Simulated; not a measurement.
**GdSe: single point with PBE**

Crystal: GdSe.

```
Gd Se
1.0
     0.00000    2.88550    2.88550
     2.88550    0.00000    2.88550
     2.88550    2.88550    0.00000
Gd Se
1 1
Direct
  0.00000 0.00000 0.00000
  0.50000 0.50000 0.50000
```

| Quantity | Value |
| --- | --- |
| Program | unnamed code |
| Task | single point |
| Functional | PBE |
| Potentials or basis | built-in PAW |
| Cutoff | 420 eV (not typed: the program's choice for these potentials) |
| k mesh | 8 × 8 × 8 |
| Occupations | fermi-dirac, width 0.05 eV |
| Spin | collinear spin, random start |
| Starting moments | [8.37, 0.0] μB |

```yaml
Pressure: 3.3 GPa
Band_gap_on_the_k_mesh: none (metal or under the smearing width)
Net_moment: 6.75 μB per cell
Absolute_moment: 6.86 μB per cell
Site_moments: Gd +6.75; Se -0.03 μB
```

Levels at points of the mesh, in eV from the Fermi level:
Spin up:
```csv
k point,band 18,band 19,band 20,band 21,band 22,band 23
"(0.00, 0.00, 0.00)",-2.34,-2.34,-2.34,-0.07,-0.07,-0.07
"(0.00, 0.00, -0.50)",-4.53,-4.51,-4.49,2.33,2.62,2.62
"(0.00, -0.50, -0.50)",-4.49,-3.14,-3.14,-2.03,1.96,2.77
```
Spin down:
```tsv
k point	band 12	band 13	band 14	band 15	band 16	band 17
(0.00, 0.00, 0.00)	-3.03	-3.03	0.26	0.45	0.45	0.45
(0.00, 0.00, -0.50)	-4.62	-4.62	0.16	0.37	0.37	0.48
(0.00, -0.50, -0.50)	-3.53	-3.53	-1.71	0.41	0.45	0.48
```

Wall time 3.5 s on 2 threads of Arm Neoverse V1, with other jobs on the host, peak memory 0.4 GiB.

Caveat: spin-orbit coupling is left out, which moves the levels of the heavy elements; a cell with one magnetic atom can't hold antiferromagnetic order, which such compounds often take; without U or exact exchange the f levels are misplaced, which can close gaps and shift moments and volumes. With open d or f shells a metallic result of PBE can be an artefact of self-interaction; +U or a hybrid may open a gap.
